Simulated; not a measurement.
**Where the states of CsO lie**

```
Cs O
1.0
    -2.16100    3.21500    3.75850
     2.16100   -3.21500    3.75850
     2.16100    3.21500   -3.75850
Cs O
2 2
Cartesian
  0.0000 0.0000 1.8793
  0.0000 0.0000 5.6378
  0.0000 3.9866 0.0000
  0.0000 2.4434 0.0000
```

The cell is COD entry 9008991, as deposited and not checked against the literature; nothing was relaxed.

Spin–orbit coupling is left out, though it moves levels of the heavy atoms by tenths of an eV or more.

These are results of DFT, PBE, all-electron LAPW, scalar-relativistic, not measurements.

Sampling and basis: a Γ-centred 8×8×8 k mesh, Fermi–Dirac smearing of 0.01 eV, basis error target 0.5 meV/atom, no spin polarisation.

States per eV and cell, averaged over 0.6 eV, from -9.5 to 5.3 eV, with energies (bin centres) from the valence-band top; empty bins are left out. The partial columns, the largest 5 alone, are projections on Löwdin-orthogonalised atomic shells (those that the program's projection atoms carry: the occupied ones and, for some elements, an empty d or f shell; other empty shells have no column), summed over atoms of an element. Weights on diffuse s and p shells depend on that basis and aren't pure angular character.

| E (eV) | total | Cs 5p | O 2p | Cs 6s | O 2s | Cs 5s |
| --- | --- | --- | --- | --- | --- | --- |
| -9.3 | 6.13 | 5.73 | 0.30 | 0.05 | 0.05 | 0.00 |
| -8.7 | 6.12 | 5.78 | 0.20 | 0.09 | 0.04 | 0.01 |
| -8.1 | 7.50 | 7.30 | 0.13 | 0.04 | 0.03 | 0.00 |
| -7.5 | 0.25 | 0.24 | 0.00 | 0.00 | 0.00 | 0.00 |
| -5.1 | 3.33 | 0.15 | 2.85 | 0.06 | 0.23 | 0.01 |
| -3.9 | 0.16 | 0.00 | 0.14 | 0.01 | 0.00 | 0.00 |
| -3.3 | 6.51 | 0.43 | 5.84 | 0.09 | 0.01 | 0.02 |
| -0.9 | 3.08 | 0.02 | 2.82 | 0.03 | 0.00 | 0.00 |
| -0.3 | 3.59 | 0.04 | 3.36 | 0.02 | 0.00 | 0.00 |
| 2.1 | 0.46 | 0.01 | 0.10 | 0.18 | 0.03 | 0.02 |
| 2.7 | 3.05 | 0.07 | 0.63 | 1.08 | 0.12 | 0.03 |
| 3.3 | 3.57 | 0.03 | 1.34 | 0.38 | 0.13 | 0.02 |
| 3.9 | 1.93 | 0.01 | 0.17 | 0.32 | 0.02 | 0.01 |
| 4.5 | 3.48 | 0.01 | 0.30 | 0.69 | 0.03 | 0.03 |
| 5.1 | 3.25 | 0.01 | 0.29 | 0.47 | 0.02 | 0.02 |

(1) Which of the resolved shells contributes most in the top eV of the valence band?

Results:

(1) O 2p, with 93 % of all states there; Cs 5p follows with 1 %.

The run behind this (4 atoms in its input) took 13 min of wall time on one thread of Arm Neoverse V1, with a peak memory of 2.1 GiB. The command was `dft run input.yaml --threads 1 --pin off --max-ram 4096MiB --backend cpu --events-out ev --progress --plain --runs-dir out`. The host was shared, and the program was a development build.
